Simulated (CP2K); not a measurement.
**Ta2C in CP2K: the effect of functional**

Ta2C:

```xyz
3
Lattice="3.1059 0.0000 0.0000 -1.5530 2.6898 0.0000 0.0000 0.0000 4.9464" Properties=species:S:1:pos:R:3 pbc="T T T"
Ta    1.5530    0.8966    3.6999
Ta    0.0000    1.7932    1.2465
C     0.0000    0.0000    0.0000
```

Alike in all runs:

| Quantity | Value |
| --- | --- |
| Program | CP2K 2026.2 |
| Task | atomic charges |
| Potentials or basis | POTENTIAL_UZH Ta GTH-PBE-q13, C GTH-PBE-q4; TZVP-MOLOPT-PBE-GTH basis |
| Density cutoff | 9184 eV |
| k mesh | 10 × 10 × 6 |
| Occupations | fermi-dirac, width 0.05 eV |
| Spin | no spin polarisation |

| functional | pressure (GPa) |
| --- | --- |
| PBE | 2.0 |
| LDA | -6.1 |
| PBEsol | ? |
| revPBE | 3.7 |
| AM05 | -4.4 |
| rev-vdW-DF2 | 0.4 |
| r2SCAN | 1.0 |

Problem. What does the run with functional PBEsol give?

Solution. Pressure -3.4 GPa.

Caveats: the basis of atomic orbitals isn't converged, which shifts pressures, moduli and gaps; the potentials were made for another functional, which shifts forces and pressure (some runs).

Timing: 7 timed runs behind this (inputs of 3 atoms) took 1.8 to 5.8 min of wall time each (median 2.4 min), on one thread of Arm Neoverse V2. Launch command: `OMP_NUM_THREADS=1 cp2k.psmp -i ta2c_charges.inp -o ta2c_charges.out`. The hosts were shared, so the times are rough.
